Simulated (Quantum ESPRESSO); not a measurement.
# Yb: single point with vdW-DF-C09

Crystal: Yb.

```
Yb
1.0
    -2.15148    2.15148    2.15148
     2.15148   -2.15148    2.15148
     2.15148    2.15148   -2.15148
Yb
1
Direct
  0.00000 0.00000 0.00000
```

This isn't the form of Yb at room conditions, which is fcc.

- Program: Quantum ESPRESSO 7.5
- Task: single point
- Functional: vdW-DF-C09
- Potentials or basis: PseudoDojo 0.4 SR PBE 3plus
- Cutoff: 1225 eV
- Density cutoff: 4898 eV
- k mesh: 9 × 9 × 9
- Occupations: methfessel-paxton, width 0.2 eV
- Spin: collinear spin, ferromagnetic start
- Starting moments: [1.0] μB

| Quantity | Value |
| --- | --- |
| Band gap on the k mesh | none (metal or under the smearing width) |
| Net moment | 0.37 μB per cell |
| Absolute moment | 0.37 μB per cell |
| Site moments | Yb +0.19 μB |
| Valence electrons inside the program's atomic spheres | Yb 9.52 |

Levels at points of the mesh, in eV from the Fermi level:
Spin up:
| k point | band 2 | band 3 | band 4 | band 5 | band 6 | band 7 | band 8 | band 9 | band 10 | band 11 |
| --- | --- | --- | --- | --- | --- | --- | --- | --- | --- | --- |
| (0.00, 0.00, 0.00) | -26.93 | -26.93 | -26.93 | -5.35 | 1.54 | 1.54 | 1.54 | 3.19 | 3.19 | 9.89 |
Spin down:
| k point | band 2 | band 3 | band 4 | band 5 | band 6 | band 7 | band 8 | band 9 |
| --- | --- | --- | --- | --- | --- | --- | --- | --- |
| (0.00, 0.00, 0.00) | -26.86 | -26.86 | -26.86 | -5.05 | 1.75 | 1.75 | 1.75 | 3.35 |

It took 2.6 min on 1 thread of Arm Neoverse V1, with other jobs on the host, peak memory 0.19 GiB.

Caveat: spin-orbit coupling is left out, which moves the levels of the heavy elements; the 4f electrons are frozen in the core as for a trivalent ion, so they carry no moment and show no levels, and Eu and Yb are often divalent. The state reached can hang on the start; a lower one may exist.
